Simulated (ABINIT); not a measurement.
A run of ABINIT 10.8.3 (patched build) is set up as follows.

The input run.abi:

```
ndtset 2

pp_dirpath "./"
pseudos "Au.GGA_PBE-JTH.xml, In.GGA_PBE-JTH.xml"

acell 8.6882204988 8.6882204988 8.6882204988
rprim
     0.0000000000     0.7071067812     0.7071067812
     0.7071067812     0.0000000000     0.7071067812
     0.7071067812     0.7071067812     0.0000000000
ntypat 2
znucl 79 49
natom 3
typat 1 2 2
xred
     0.0000000000     0.0000000000     0.0000000000
     0.7500000000     0.7500000000     0.7500000000
     0.2500000000     0.2500000000     0.2500000000

ecut 22.0
pawecutdg 44.0

ixc -116133

occopt 3
tsmear 0.00183747

nstep 100

iomode 3
prtwf 0
prteig 0
prtebands 0
prtden1 1

kptopt1 1
ngkpt1 7 7 7
nshiftk1 1
shiftk1 0.0 0.0 0.0
nband1 23
tolvrs1 1.0e-9

iscf2 -2
getden2 1
nband2 29
nbdbuf2 4
tolwfr2 1.0e-11
kptopt2 -9
ndivsm2 6
prteig2 1
kptbounds2
     0.0000000000     0.0000000000     0.0000000000
     0.5000000000     0.0000000000     0.5000000000
     0.5000000000     0.2500000000     0.7500000000
     0.3750000000     0.3750000000     0.7500000000
     0.0000000000     0.0000000000     0.0000000000
     0.5000000000     0.5000000000     0.5000000000
     0.6250000000     0.2500000000     0.6250000000
     0.5000000000     0.2500000000     0.7500000000
     0.5000000000     0.5000000000     0.5000000000
     0.3750000000     0.3750000000     0.7500000000
```

Potentials or basis: JTH PAW PBE v2.0.

Launch:

```sh
$ abinit run.abi > log 2>&1
```

Task: Estimate the pressure.

Result: 1.4 GPa.

Task: Estimate the band gap on the k mesh.

Result: None (metal or under the smearing width).

Levels at the corners of the path, in eV from the Fermi level:
```tsv
point	band 16	band 17	band 18	band 19	band 20	band 21	band 22	band 23
Γ	-4.81	0.27	3.05	3.05	3.05	3.72	3.72	3.72
X	-4.85	-4.30	-1.96	-1.96	-0.29	2.36	8.98	8.98
W	-4.60	-3.96	-3.96	-2.19	3.62	3.62	5.03	5.72
K	-4.82	-4.37	-3.41	-1.20	1.02	4.37	6.60	6.73
Γ	-4.81	0.27	3.05	3.05	3.05	3.72	3.72	3.72
L	-4.83	-4.72	0.82	0.82	1.71	2.74	3.59	3.59
U	-4.82	-4.37	-3.41	-1.20	1.02	4.37	6.60	6.73
W	-4.60	-3.96	-3.96	-2.19	3.62	3.62	5.03	5.72
L	-4.83	-4.72	0.82	0.82	1.71	2.74	3.59	3.59
K	-4.82	-4.37	-3.41	-1.20	1.02	4.37	6.60	6.73
```

Caveat: the PAW data sets were made with another functional, which shifts forces and pressure a little; spin-orbit coupling is left out, which moves the levels of the heavy elements.

Cost: the PBEsol band structure behind this (3 atoms in its input) took 6.5 min (wall time) on one thread of Arm Neoverse V1. The host was shared, so the time is rough.
